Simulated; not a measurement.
# MnAu: magnetic orders on spinors, part 2 of 2

Aim: compare arrangements of the moments in a cell of MnAu on spinors, without spin-orbit coupling. Methods of the runs shown: PAW. Its runs: parallel moments (PAW); parallel moments on spinors (PAW); moments marked - in +- held at 45 degrees to the others (PAW); moments marked - in +- held at 90 degrees to the others (PAW); moments marked - in +- held at 135 degrees to the others (PAW); moments start +- on spinors (PAW).

DFT PBE; a Materials Project cell. Earlier steps stand in the parts before.

**5. Moments marked - in +- held at 90 degrees to the others, PAW**

input.yaml reads:

```yaml
crystal:
  lattice:
    - [3.20775807, 0.0, 0.0]
    - [0.0, 3.20775807, 0.0]
    - [0.0, 0.0, 6.41551614]
  atoms:
    - { symbol: Mn, position: [0.5, 0.5, 0.25], spin: 3.9, spin_axis: [0.0, 0.0, 1.0] }
    - { symbol: Mn, position: [0.5, 0.5, 0.75], spin: 3.9, spin_axis: [1.0, 0.0, 0.0] }
    - { symbol: Au, position: [0.0, 0.0, 0.0] }
    - { symbol: Au, position: [0.0, 0.0, 0.5] }
magnetization:
  noncollinear: true
  spin_locking: { lock_directions: true }
kpoints:
  mp_grid: { grid: [8, 8, 4] }
scf:
  occupations: { method: fermi_dirac, width: 0.03 }
  max_iter: 150
  lower_state_search: "off"
hamiltonian:
  xc: pbe
  pseudopotentials: { kind: paw }
output:
  eigenvalues: false
  write_density: true
  write_potential: true
  elf: true
  volumetric_format: npy
```

The run is started by

```sh
$ dft run input.yaml --threads 2 --pin off --max-ram 6144MiB --backend cpu --events-out ev --progress --plain --runs-dir out
```

The log of the run:

```text
settings of this run that can trade accuracy for cost: output.eigenvalues: false. Do not mix this run's numbers with those of runs without the same settings; the input reference describes each key
Engine: dft
Pseudopotentials: kind: paw
Pseudopotential: Mn, paw, valence charge 15, recommended cutoff 420 eV (normal)
Pseudopotential: Au, paw, valence charge 19, recommended cutoff 420 eV (normal)
Functional definition: PBE
  parameter kappa = 0.804
  parameter beta = 0.06672455060314922
  exchange = pbe_x(kappa = kappa, mu = beta*pi^2/3)
  correlation = pbe_c(beta = beta)
Crystal: 4 atoms, lattice volume = 66.014 Å³
Basis set: ecut = 420 eV, 1261 PW (Γ)
Bands: 82, of which v1, the nominal top of the filled ones, is band 68 counted from 1 (67 counted from 0)
Symmetry: 32 space group operations + 32 with time reversal
Moments: of one size on atoms that these operations exchange, one fixing the others by the rotation that the starting moments gave each, and all in one plane where the starting moments lie in one or along one axis (crystal.symmetry.detect: false holds none)
k-points: 45 of 256
Non-local potential: Mn, projectors of the file, l = 0: 3, l = 1: 2, l = 2: 3, l = 3: 1
Non-local potential: Au, projectors of the file, l = 0: 3, l = 1: 2, l = 2: 2, l = 3: 1
PAW form: soft (Blöchl's): semilocal exchange-correlation on the pseudo side does not see the compensation charge
PAW one-centre angular grid: Mn, 590 points (default); XC on 64 Gauss nodes
PAW one-centre angular grid: Au, 590 points (default); XC on 64 Gauss nodes
Initial density: superposition of atomic densities (chi_scale 0.1, normalization cell, long waves kept (reshape's long-wave potential 0.00 eV rms))
Starting moments: Σ|m| = 7.8 μB on 2 of 4 sites
Initial wavefunctions: pseudopotential atomic-orbital guess
Functional: x = pbe(κ = 0.804, μ = 0.2195149727645171), c = pbe(β = 0.06672455060314922)
SCF iter   1: F=-33616.528245 eV  HF=-34136.150259 eV  |F-HF|=5.20e2  |Δ(HF+E_count)|=         —  Δρ=7.75e-1  dr2=5.54e2  dr2_m=2.64e1  ethr=3.10e-3  |M|=8.84e-1 ∫|m|=1.25e0 μB  |m|>n=0.0e0 m-floor=0.0e0 τ_xc=2.4e-3 mc-row=0.0e0  β_m=0.30  ⟨swp⟩=3.9  Hψ=10499  notcnv=0  defer=3
preconditioner: auto → Kerker (q_TF=auto, 2.742 Å⁻¹)  [metal: Δε(μ)=0.004 eV  Ē_g=5.863 eV  σ=0.030 eV  W_gap=0.04  n_scr=16 (ndim 8)  ℏωp=27.4 eV  f_vac=0.000  D(μ)=5.47/eV (n_scr^D=54)]
spin=Noncollinear: Kerker preconditioning applied to the charge; magnetization (m_x, m_y, m_z) channels mix plain (no charge-response kernel on spin).
SCF iter   2: F=-34056.384593 eV  HF=-34102.887995 eV  |F-HF|=4.65e1  |Δ(HF+E_count)|=    3.33e1  Δρ=3.15e-1  dr2=4.80e1  dr2_m=7.91e-1  ethr=3.10e-3  |M|=3.76e0 ∫|m|=5.80e0 μB  |m|>n=0.0e0 m-floor=0.0e0 τ_xc=7.9e-2 mc-row=0.0e0  β_m=0.27  ⟨swp⟩=4.9  Hψ=10390  notcnv=0  defer=160
SCF iter   3: F=-34092.844214 eV  HF=-34095.971053 eV  |F-HF|=3.13e0  |Δ(HF+E_count)|=    6.92e0  Δρ=1.05e-1  dr2=4.07e0  dr2_m=9.46e-1  ethr=3.10e-3  |M|=5.21e0 ∫|m|=7.38e0 μB  |m|>n=0.0e0 m-floor=0.0e0 τ_xc=7.2e-2 mc-row=0.0e0  β_m=0.32  ⟨swp⟩=4.0  Hψ=8503  notcnv=0  defer=160
SCF iter   4: F=-34096.031561 eV  HF=-34095.736630 eV  |F-HF|=2.95e-1  |Δ(HF+E_count)|=   2.34e-1  Δρ=5.82e-2  dr2=3.95e-1  dr2_m=1.02e0  ethr=3.10e-3  |M|=5.31e0 ∫|m|=7.79e0 μB  |m|>n=0.0e0 m-floor=0.0e0 τ_xc=6.5e-2 mc-row=0.0e0  β_m=0.66  ⟨swp⟩=2.9  Hψ=7068  notcnv=0  defer=166
SCF iter   5: F=-34096.918824 eV  HF=-34096.762905 eV  |F-HF|=1.56e-1  |Δ(HF+E_count)|=    1.03e0  Δρ=8.68e-2  dr2=3.71e-1  dr2_m=2.28e0  ethr=5.81e-4  |M|=6.60e0 ∫|m|=8.29e0 μB  |m|>n=0.0e0 m-floor=0.0e0 τ_xc=7.5e-2 mc-row=0.0e0  β_m=0.47  ⟨swp⟩=3.2  Hψ=7939  notcnv=0  defer=147
SCF iter   6: F=-34096.266837 eV  HF=-34096.385417 eV  |F-HF|=1.19e-1  |Δ(HF+E_count)|=   3.77e-1  Δρ=2.59e-2  dr2=2.12e-1  dr2_m=2.03e-1  ethr=5.45e-4  |M|=5.69e0 ∫|m|=8.32e0 μB  |m|>n=0.0e0 m-floor=0.0e0 τ_xc=7.5e-2 mc-row=0.0e0  β_m=0.53  ⟨swp⟩=2.5  Hψ=4901  notcnv=0  defer=156
SCF iter   7: F=-34096.313550 eV  HF=-34096.437834 eV  |F-HF|=1.24e-1  |Δ(HF+E_count)|=   5.24e-2  Δρ=1.29e-2  dr2=1.44e-1  dr2_m=4.92e-2  ethr=3.12e-4  |M|=5.74e0 ∫|m|=8.45e0 μB  |m|>n=0.0e0 m-floor=0.0e0 τ_xc=7.6e-2 mc-row=0.0e0  β_m=0.76  ⟨swp⟩=2.3  Hψ=4442  notcnv=0  defer=158
SCF iter   8: F=-34096.408296 eV  HF=-34096.425577 eV  |F-HF|=1.73e-2  |Δ(HF+E_count)|=   1.23e-2  Δρ=7.75e-3  dr2=2.19e-2  dr2_m=1.82e-2  ethr=2.12e-4  |M|=5.78e0 ∫|m|=8.48e0 μB  |m|>n=0.0e0 m-floor=0.0e0 τ_xc=7.3e-2 mc-row=0.0e0  β_m=0.88  ⟨swp⟩=2.2  Hψ=4644  notcnv=0  defer=156
SCF iter   9: F=-34096.417504 eV  HF=-34096.426198 eV  |F-HF|=8.69e-3  |Δ(HF+E_count)|=   6.21e-4  Δρ=5.04e-3  dr2=1.08e-2  dr2_m=7.68e-3  ethr=3.23e-5  |M|=5.77e0 ∫|m|=8.49e0 μB  |m|>n=0.0e0 m-floor=0.0e0 τ_xc=7.2e-2 mc-row=0.0e0  β_m=0.81  ⟨swp⟩=2.0  Hψ=4546  notcnv=0  defer=164
SCF iter  10: F=-34096.426198 eV  HF=-34096.426272 eV  |F-HF|=7.45e-5  |Δ(HF+E_count)|=   7.41e-5  Δρ=5.17e-4  dr2=1.40e-4  dr2_m=1.46e-5  ethr=1.58e-5  |M|=5.78e0 ∫|m|=8.52e0 μB  |m|>n=0.0e0 m-floor=0.0e0 τ_xc=7.0e-2 mc-row=0.0e0  β_m=0.90  ⟨swp⟩=2.0  Hψ=5470  notcnv=0  defer=164
SCF iter  11: F=-34096.426266 eV  HF=-34096.426280 eV  |F-HF|=1.48e-5  |Δ(HF+E_count)|=   8.20e-6  Δρ=2.08e-4  dr2=2.39e-5  dr2_m=1.80e-6  ethr=2.06e-7  |M|=5.78e0 ∫|m|=8.52e0 μB  |m|>n=0.0e0 m-floor=0.0e0 τ_xc=7.0e-2 mc-row=0.0e0  β_m=0.95  ⟨swp⟩=2.0  Hψ=4896  notcnv=0  defer=164
SCF iter  12: F=-34096.426288 eV  HF=-34096.426288 eV  |F-HF|=3.69e-8  |Δ(HF+E_count)|=   7.41e-6  Δρ=2.87e-5  dr2=4.68e-7  dr2_m=1.27e-7  ethr=3.51e-8  |M|=5.78e0 ∫|m|=8.52e0 μB  |m|>n=0.0e0 m-floor=0.0e0 τ_xc=7.0e-2 mc-row=0.0e0  β_m=0.98  ⟨swp⟩=2.0  Hψ=4944  notcnv=0  defer=164
SCF iter  13: F=-34096.426289 eV  HF=-34096.426289 eV  |F-HF|=3.96e-9  |Δ(HF+E_count)|=   1.13e-6  Δρ=7.24e-6  dr2=2.12e-8  dr2_m=6.58e-9  ethr=1.47e-10  |M|=5.78e0 ∫|m|=8.52e0 μB  |m|>n=0.0e0 m-floor=0.0e0 τ_xc=7.0e-2 mc-row=0.0e0  ⟨swp⟩=3.0  Hψ=9749  notcnv=0
Constraint outer step 1 at iter 13: max|Δm| = 1.24e-2 μB  λ_eff = 1.000 eV/μB²  [c0 t0: gradient δμ = -2.471e-2 eV/μB]
Mixer restart at iter 13: flushing history
SCF iter  14: F=-34096.428654 eV  HF=-34096.427481 eV  |F-HF|=1.17e-3  |Δ(HF+E_count)|=         —  Δρ=4.46e-3  dr2=2.89e-6  dr2_m=6.01e-3  ethr=3.11e-11  |M|=5.85e0 ∫|m|=8.52e0 μB  |m|>n=0.0e0 m-floor=0.0e0 τ_xc=6.9e-2 mc-row=0.0e0  β_m=0.98  ⟨swp⟩=5.1  Hψ=11523  notcnv=0  defer=167
SCF iter  15: F=-34096.442701 eV  HF=-34096.433445 eV  |F-HF|=9.26e-3  |Δ(HF+E_count)|=   5.96e-3  Δρ=1.25e-2  dr2=4.08e-5  dr2_m=4.71e-2  ethr=4.24e-9  |M|=5.65e0 ∫|m|=8.52e0 μB  |m|>n=0.0e0 m-floor=0.0e0 τ_xc=7.0e-2 mc-row=0.0e0  β_m=0.62  ⟨swp⟩=4.6  Hψ=10309  notcnv=0  defer=167  recentre
SCF iter  16: F=-34096.425685 eV  HF=-34096.425685 eV  |F-HF|=9.64e-8  |Δ(HF+E_count)|=   7.76e-3  Δρ=5.19e-5  dr2=2.69e-7  dr2_m=8.15e-7  ethr=4.24e-9  |M|=5.80e0 ∫|m|=8.52e0 μB  |m|>n=0.0e0 m-floor=0.0e0 τ_xc=7.0e-2 mc-row=0.0e0  β_m=0.53  ⟨swp⟩=4.4  Hψ=9914  notcnv=0  defer=167
SCF iter  17: F=-34096.425682 eV  HF=-34096.425682 eV  |F-HF|=3.24e-8  |Δ(HF+E_count)|=   3.12e-6  Δρ=2.59e-5  dr2=2.02e-8  dr2_m=2.03e-7  ethr=1.47e-10  |M|=5.80e0 ∫|m|=8.52e0 μB  |m|>n=0.0e0 m-floor=0.0e0 τ_xc=7.0e-2 mc-row=0.0e0  β_m=0.60  ⟨swp⟩=3.0  Hψ=8819  notcnv=0
SCF iter  18: F=-34096.425681 eV  HF=-34096.425681 eV  |F-HF|=6.61e-9  |Δ(HF+E_count)|=   9.34e-7  Δρ=1.67e-5  dr2=1.47e-8  dr2_m=8.40e-8  ethr=2.96e-11  |M|=5.80e0 ∫|m|=8.52e0 μB  |m|>n=0.0e0 m-floor=0.0e0 τ_xc=7.0e-2 mc-row=0.0e0  ⟨swp⟩=3.0  Hψ=8047  notcnv=0
SCF 1 converged in 18 iterations: F = -34096.425681 eV  dr2 = 1.47e-8
SCF converged after 18 iterations
Stability not checked: this state was not tested for a lower state beside it, because a magnetisation constraint still acts at the end of the SCF (magnetization_constraint; see scf.lower_state_search)
Magnetization: |M| = 5.8008 μB,  M = (+4.1018, +0.0000, +4.1018) μB
Absolute magnetization: 8.5266 μB (∫|m|, with the PAW one-centre terms)
  site 0: m = (+0.0001, +0.0000, +3.9217) μB, |m| = 3.9217 μB  (R = 1.15 Å)
  site 1: m = (+3.9217, -0.0000, +0.0001) μB, |m| = 3.9217 μB  (R = 1.15 Å)
  site 2: m = (+0.0433, +0.0000, +0.0433) μB, |m| = 0.0613 μB  (R = 1.15 Å)
  site 3: m = (+0.0433, -0.0000, +0.0433) μB, |m| = 0.0613 μB  (R = 1.15 Å)
--- Magnetisation constraints (ε_frz = 1.0e-4 eV) ---
  site  kind           target                            achieved (μB)             |Δ|max (μB)  g (eV/μB)                    λ_eff  esc  ok   flags
  0     per_site_axis  ê (+0.000, +0.000, +1.000) ≥0.00  (+0.000, -0.000, +3.922)  8.13e-5      (-2.5e-2, -4.5e-44, +0.0e0)  1.000  0    yes
  1     per_site_axis  ê (+1.000, +0.000, +0.000) ≥0.00  (+3.922, +0.000, +0.000)  8.13e-5      (+0.0e0, +4.5e-44, -2.5e-2)  1.000  0    yes
Free energy (F): -34096.425681 eV
Harris-Foulkes:  -34096.425681 eV  (|F-HF|=6.61e-9)
Internal energy: -34096.419421 eV  (E = F + TS)
E sigma→0 (E₀):  -34096.422551 eV
Entropy (-TS):   -0.006260 eV (-1.565 meV/atom)
Fermi energy:    17.436197 eV
--- Per-component energies (eV) ---
  E_band       = -963.105826
  E_kinetic    = 1808.555401
  E_local      = -7416.393265  (includes V_loc(G=0)·N_el)
  E_nonlocal   = 642.547826
  E_hartree    = 3086.051438
  E_xc         = -680.579974
  E_vxc        = -837.650014  (∫ρ·V_xc dr)
  E_paw        = -22020.989020  (= ΣΔE_a)
  E_vpaw       = -1332.264821  (= ΣTr[D̂ρ^β])
  E_aug_tail   = 0.002925  (compensation charges beyond the density's cutoff)
  E_constr_dc  = 0.000002  (∫m·b dr)
  E_ewald      = -9515.614746
  E_smearing   = -0.006260  (= −TS)
  E_closure    = -0.000006  (closes the sum)
  E_penalty    = 0.000002  (constraint; not in F)
  Σ components = -34096.425681   (vs F -34096.425681, Δ=0.00e0)
settings of this run that can trade accuracy for cost: output.eigenvalues: false. Do not mix this run's numbers with those of runs without the same settings; the input reference describes each key
```

Run time: 46 s. Hardware: 2 threads of Intel Xeon Platinum 8488C (Sapphire Rapids), shared host; peak memory 0.72 GiB.

In short: total moment 5.80 μB; moments (x, y, z) Mn1 (0.00, 0.00, 3.92), Mn2 (3.92, 0.00, 0.00), Au3 (0.04, 0.00, 0.04), Au4 (0.04, 0.00, 0.04) μB.

Density in a lattice plane of the grid's cell (edges 3.21 and 6.42 Å, at 0.000 of the third edge), which holds Au.

Ten even steps from '0' (0.13 e/Å³) to '9' (15.02 e/Å³):
```
753100000135
321000000012
000000000000
000000000000
000000000000
000000000000
000000000000
321000000012
753100000135
974100000147
753100000135
321000000012
000000000000
000000000000
000000000000
000000000000
000000000000
321000000012
753100000135
974100000147
```
Columns run along the first of these edges and rows up along the second, over one cell in 12 and 20 even steps from the bottom left corner. Atoms in the plane (fractional): Au at (0.00, 0.00), Au at (0.00, 0.50).

ELF in the same plane.

Ten even steps from '0' (0.16) to '9' (0.79):
```
875421012457
654211111245
332211111223
111110001111
001110001110
111110001111
332211111223
654211111245
876421012467
986421012468
876421012467
654211111245
332211111223
111110001111
001110001110
111110001111
332211111223
654211111245
875421012457
986421012468
```
Columns run along the first of these edges and rows up along the second, over one cell in 12 and 20 even steps from the bottom left corner. Atoms in the plane (fractional): Au at (0.00, 0.00), Au at (0.00, 0.50).

Both are smooth fields of the valence electrons: close to the nuclei they are not physical.

**6. Moments marked - in +- held at 135 degrees to the others, PAW**

input.yaml, as its differences from that of step 5:

```diff
@@ -7,3 +7,3 @@
     - { symbol: Mn, position: [0.5, 0.5, 0.25], spin: 3.9, spin_axis: [0.0, 0.0, 1.0] }
-    - { symbol: Mn, position: [0.5, 0.5, 0.75], spin: 3.9, spin_axis: [1.0, 0.0, 0.0] }
+    - { symbol: Mn, position: [0.5, 0.5, 0.75], spin: 3.9, spin_axis: [0.70710678, 0.0, -0.70710678] }
     - { symbol: Au, position: [0.0, 0.0, 0.0] }
@@ -24,5 +24 @@
   eigenvalues: false
-  write_density: true
-  write_potential: true
-  elf: true
-  volumetric_format: npy
```

The run is started by

```sh
$ dft run input.yaml --threads 2 --pin off --max-ram 6144MiB --backend cpu --events-out ev --progress --plain --runs-dir out
```

The log of the run (excerpt; [...] marks lines left out):

```text
settings of this run that can trade accuracy for cost: output.eigenvalues: false. Do not mix this run's numbers with those of runs without the same settings; the input reference describes each key
[...]
Pseudopotentials: kind: paw
Pseudopotential: Mn, paw, valence charge 15, recommended cutoff 420 eV (normal)
Pseudopotential: Au, paw, valence charge 19, recommended cutoff 420 eV (normal)
Functional definition: PBE
[...]
Crystal: 4 atoms, lattice volume = 66.014 Å³
Basis set: ecut = 420 eV, 1261 PW (Γ)
Bands: 82, of which v1, the nominal top of the filled ones, is band 68 counted from 1 (67 counted from 0)
Symmetry: 32 space group operations + 32 with time reversal
[...]
  site 1: m = (+2.7722, -0.0000, -2.7850) μB, |m| = 3.9296 μB  (R = 1.15 Å)
  site 2: m = (+0.0315, +0.0000, +0.0131) μB, |m| = 0.0341 μB  (R = 1.15 Å)
  site 3: m = (+0.0315, -0.0000, +0.0131) μB, |m| = 0.0341 μB  (R = 1.15 Å)
--- Magnetisation constraints (ε_frz = 1.0e-4 eV) ---
  site  kind           target                            achieved (μB)             |Δ|max (μB)  g (eV/μB)                     λ_eff  esc  ok   flags
  0     per_site_axis  ê (+0.000, +0.000, +1.000) ≥0.00  (-0.009, -0.000, +3.930)  9.06e-3      (-1.8e-2, -4.5e-44, +0.0e0)   1.000  0    yes
  1     per_site_axis  ê (+0.707, +0.000, -0.707) ≥0.00  (+2.772, +0.000, -2.785)  6.40e-3      (-1.3e-2, +4.5e-44, -1.3e-2)  1.000  0    yes
Free energy (F): -34096.492168 eV
[...]
E sigma→0 (E₀):  -34096.488367 eV
Entropy (-TS):   -0.007601 eV (-1.900 meV/atom)
Fermi energy:    17.425928 eV
[...]
settings of this run that can trade accuracy for cost: output.eigenvalues: false. Do not mix this run's numbers with those of runs without the same settings; the input reference describes each key
```

It took 31 s on 2 threads of Intel Xeon Platinum 8488C (Sapphire Rapids), shared host; peak memory 0.71 GiB.

Read from it: total moment 3.14 μB; moments (x, y, z) Mn1 (-0.01, 0.00, 3.93), Mn2 (2.77, 0.00, -2.79), Au3 (0.03, 0.00, 0.01), Au4 (0.03, 0.00, 0.01) μB.

**7. Moments start +- on spinors, PAW**

input.yaml reads:

```yaml
crystal:
  lattice:
    - [3.20775807, 0.0, 0.0]
    - [0.0, 3.20775807, 0.0]
    - [0.0, 0.0, 6.41551614]
  atoms:
    - { symbol: Mn, position: [0.5, 0.5, 0.25], spin: 3.9, spin_axis: [0.0, 0.0, 1.0] }
    - { symbol: Mn, position: [0.5, 0.5, 0.75], spin: 3.9, spin_axis: [0.0, 0.0, -1.0] }
    - { symbol: Au, position: [0.0, 0.0, 0.0] }
    - { symbol: Au, position: [0.0, 0.0, 0.5] }
magnetization:
  noncollinear: true
kpoints:
  mp_grid: { grid: [8, 8, 4] }
scf:
  occupations: { method: fermi_dirac, width: 0.03 }
  lower_state_search: "off"
hamiltonian:
  xc: pbe
  pseudopotentials: { kind: paw }
output:
  eigenvalues: false
  write_density: true
  write_potential: true
  elf: true
  volumetric_format: npy
```

The run is started by

```sh
$ dft run input.yaml --threads 2 --pin off --max-ram 6144MiB --backend cpu --events-out ev --progress --plain --runs-dir out
```

The log of the run (excerpt; [...] marks lines left out):

```text
settings of this run that can trade accuracy for cost: output.eigenvalues: false. Do not mix this run's numbers with those of runs without the same settings; the input reference describes each key
[...]
Pseudopotentials: kind: paw
Pseudopotential: Mn, paw, valence charge 15, recommended cutoff 420 eV (normal)
Pseudopotential: Au, paw, valence charge 19, recommended cutoff 420 eV (normal)
Functional definition: PBE
[...]
Crystal: 4 atoms, lattice volume = 66.014 Å³
Basis set: ecut = 420 eV, 1261 PW (Γ)
Bands: 82, of which v1, the nominal top of the filled ones, is band 68 counted from 1 (67 counted from 0)
Symmetry: 32 space group operations + 32 with time reversal
[...]
Magnetization: |M| = 0.0000 μB,  M = (+0.0000, +0.0000, +0.0000) μB
Absolute magnetization: 8.4683 μB (∫|m|, with the PAW one-centre terms)
Moment direction: held on its axis by an average over the rotations of spin about it
  site 0: m = (+0.0000, +0.0000, +3.9284) μB, |m| = 3.9284 μB  (R = 1.15 Å)
  site 1: m = (+0.0000, +0.0000, -3.9284) μB, |m| = 3.9284 μB  (R = 1.15 Å)
  site 2: m = (+0.0000, +0.0000, +0.0000) μB, |m| = 0.0000 μB  (R = 1.15 Å)
  site 3: m = (+0.0000, +0.0000, -0.0000) μB, |m| = 0.0000 μB  (R = 1.15 Å)
Free energy (F): -34096.525976 eV
[...]
E sigma→0 (E₀):  -34096.523128 eV
Entropy (-TS):   -0.005696 eV (-1.424 meV/atom)
Fermi energy:    17.423735 eV
[...]
settings of this run that can trade accuracy for cost: output.eigenvalues: false. Do not mix this run's numbers with those of runs without the same settings; the input reference describes each key
```

Wall time 30 s (2 threads of Intel Xeon Platinum 8488C (Sapphire Rapids), shared host); peak memory 0.73 GiB.

In short: total moment 0.00 μB; moments (x, y, z) Mn1 (0.00, 0.00, 3.93), Mn2 (0.00, 0.00, -3.93) μB.

Density in a lattice plane of the grid's cell (edges 3.21 and 6.42 Å, at 0.000 of the third edge), which holds Au.

Values in e/Å³, 12 rows by 6 columns:
```
 6.88  2.96  0.41  0.18  0.41  2.96
 0.67  0.42  0.20  0.14  0.20  0.42
 0.21  0.18  0.14  0.13  0.14  0.18
 0.59  0.40  0.20  0.14  0.20  0.40
 6.89  2.99  0.41  0.18  0.41  2.99
14.58  6.66  0.66  0.20  0.66  6.66
 6.89  2.99  0.41  0.18  0.41  2.99
 0.59  0.40  0.20  0.14  0.20  0.40
 0.21  0.18  0.14  0.13  0.14  0.18
 0.67  0.42  0.20  0.14  0.20  0.42
 6.88  2.96  0.41  0.18  0.41  2.96
15.03  6.85  0.67  0.20  0.67  6.85
```
Columns run along the first of these edges and rows up along the second, over one cell in 6 and 12 even steps from the bottom left corner. Atoms in the plane (fractional): Au at (0.00, 0.00), Au at (0.00, 0.50).

ELF in the same plane.

Ten even steps from ' ' (0.16) to '@' (0.79):
```
%%##++==::..  ..::==++##
**++==::..........::==++
----::::..........::::--
..........      ........
    ......      ......  
..........      ........
----::::..........::::--
**++==::..........::==++
%%##++==::..  ..::==++##
@@%%**==::..  ..::==**%%
%%##++==::..  ..::==++##
**++==::..........::==++
----::::..........::::--
..........      ........
    ......      ......  
..........      ........
----::::..........::::--
**++==::..........::==++
%%##++==::..  ..::==++##
@@%%**++::..  ..::++**%%
```
Columns run along the first of these edges and rows up along the second, over one cell in 12 and 20 even steps from the bottom left corner. Atoms in the plane (fractional): Au at (0.00, 0.00), Au at (0.00, 0.50).

Both are smooth fields of the valence electrons: close to the nuclei they are not physical.

**8. Side by side**

The reference is each method's run with parallel moments; energies are per magnetic atom (2 in the cell).

| run | method | energy from the method's reference (meV/magnetic atom) | total moment (μB) | largest site moment (μB) | cycles | time |
| --- | --- | --- | --- | --- | --- | --- |
| parallel moments on spinors | PAW | 0.0 | 8.11 | 3.90 | 13 | 29 s |
| moments marked - in +- held at 45 degrees to the others | PAW | -18.1 | 7.51 | 3.90 | 18 | 39 s |
| moments marked - in +- held at 90 degrees to the others | PAW | -54.9 | 5.80 | 3.92 | 18 | 46 s |
| moments marked - in +- held at 135 degrees to the others | PAW | -88.1 | 3.14 | 3.93 | 14 | 31 s |
| moments start +- on spinors | PAW | -105.0 | 0.00 | 3.93 | 12 | 30 s |

**9. Results**

The summary covers parts 1 to 2.

| quantity | value |
| --- | --- |
| lowest (PAW) | moments start +- on spinors, -105.0 meV a magnetic atom from the reference |

In words: By PAW the lowest run is «moments start +- on spinors», 16.9 meV a magnetic atom under «moments marked - in +- held at 135 degrees to the others». A run can end in another pattern than it began with. Only this cell's orders were tried, so longer waves of spin are out of reach. Other magnetic orders may lie lower; this is the state that the run reached. The k mesh (8×8×4) wasn't tested for convergence.
